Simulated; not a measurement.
**GaP: the effect of functional**

The system is GaP.

```
Ga P
1.0
     3.84172    0.00000    0.00000
    -1.92086    3.32703    0.00000
     0.00000    0.00000    6.33293
Ga P
2 2
Direct
  0.33333 0.66667 0.00005
  0.66667 0.33333 0.50005
  0.33333 0.66667 0.37395
  0.66667 0.33333 0.87395
```

Measurements of this composition are mostly on another form, of space group No. 216.

Alike in all runs:

```yaml
Program: an electronic-structure code
Task: band structure
Potentials_or_basis: all-electron LAPW, scalar-relativistic
Basis_error_allowed: 0.002 eV/atom
k_mesh: 8 × 8 × 4
Occupations: fermi-dirac, width 0.05 eV
Spin: no spin polarisation
```

**Question.** One run gave: gap on the mesh 1.74 eV; pressure 0.1 GPa. Which functional did it use?
A. LDA
B. PBEsol
C. r2SCAN

**Answer.** C.

| functional | cutoff | gap on the mesh (eV) | pressure (GPa) |
| --- | --- | --- | --- |
| PBEsol | 255 eV (chosen from the basis error) | 1.27 | -0.6 |
| LDA | 255 eV (chosen from the basis error) | 1.19 | -2.7 |
| r2SCAN | 254 eV (chosen from the basis error) | 1.74 | 0.1 |

Wall-clock times with 4 atoms in the input: LDA band structure, 25 s; PBEsol band structure, 27 s; r2SCAN band structure, 31 s. They ran on 2 threads of Intel Xeon Platinum 8488C (Sapphire Rapids). This isn't a like-for-like benchmark. The hosts were shared, so the times are rough. The program was a development build.
